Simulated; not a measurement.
NaFeAs:

```
As Fe Na
1.0
     3.87677    0.00000    0.00000
     0.00000    3.87677    0.00000
     0.00000    0.00000    7.32217
As Fe Na
2 2 2
Direct
  0.00000 0.50000 0.78628
  0.50000 0.00000 0.21372
  0.50000 0.50000 0.00000
  0.00000 0.00000 0.00000
  0.50000 0.00000 0.64282
  0.00000 0.50000 0.35718
```

The cell is a database's computed one.

| Property | Result |
| --- | --- |
| Program | unnamed code |
| Task | relaxation of cell and atoms |
| Functional | RPBE |
| Dispersion | D3(BJ) |
| Potentials or basis | built-in PAW |
| Cutoff | 420 eV (not typed: the program's choice for these potentials) |
| k mesh | 7 × 7 × 4 |
| Occupations | fermi-dirac, width 0.05 eV |
| Spin | collinear spin, ferromagnetic start |
| Starting moments | [0.0, 0.0, 3.0, 3.0, 0.0, 0.0] μB |

At the start: volume 18.34 Å³/atom.

**Question.** Where does the relaxation end?

**Answer.** It ends after 8 steps and the volume is 13.94 Å³/atom (-24.0 %); space group P4/nmm (No. 129, to 0.05 Å); moment 2.74 μB per cell.

Step by step:
| step | energy change (eV) | largest force (eV/Å) | volume (Å³) |
| --- | --- | --- | --- |
| 1 | 0.0000 | 0.2981 | 110.05 |
| 2 | -1.3754 | 0.5397 | 94.85 |
| 3 | -1.8139 | 0.5765 | 81.50 |
| 4 | -1.8280 | 0.4990 | 83.56 |
| 5 | -1.8692 | 0.0380 | 83.60 |
| 6 | -1.8694 | 0.0101 | 83.67 |
| 7 | -1.8694 | 0.0011 | 83.65 |
| 8 | -1.8612 | 0.0040 | 83.65 |

Final structure:
```xyz
6
Lattice="3.5526 0.0000 0.0000 0.0000 3.5526 0.0000 0.0000 0.0000 6.6277" Properties=species:S:1:pos:R:3 pbc="T T T"
As    0.0000    1.7763    5.1412
As    1.7763    0.0000    1.4865
Fe    1.7763    1.7763    0.0000
Fe    0.0000    0.0000    0.0000
Na    1.7763    0.0000    4.2214
Na    0.0000    1.7763    2.4063
```

Caveat: the volume moved by over 15 %; the plane-wave basis is chosen anew once the cell has moved, so the energies of steps on either side of that aren't comparable; only a ferromagnetic start was run, and an antiferromagnetic order may lie lower in energy; pairwise dispersion overbinds metals, which lowers pressure and volume; the PAW data sets come from PBE, with cores solved anew for the run's functional, which leaves a small shift of forces and pressure.

The RPBE+D3(BJ) cell relaxation behind this (6 atoms in its input) took 58 s of wall time on 2 threads of Intel Xeon Platinum 8488C (Sapphire Rapids), with a peak memory of 0.66 GiB. The command was `dft run input.yaml --threads 2 --pin off --max-ram 5632MiB --backend cpu --events-out ev --progress --plain --runs-dir out`. The host was shared, and the program was a development build.
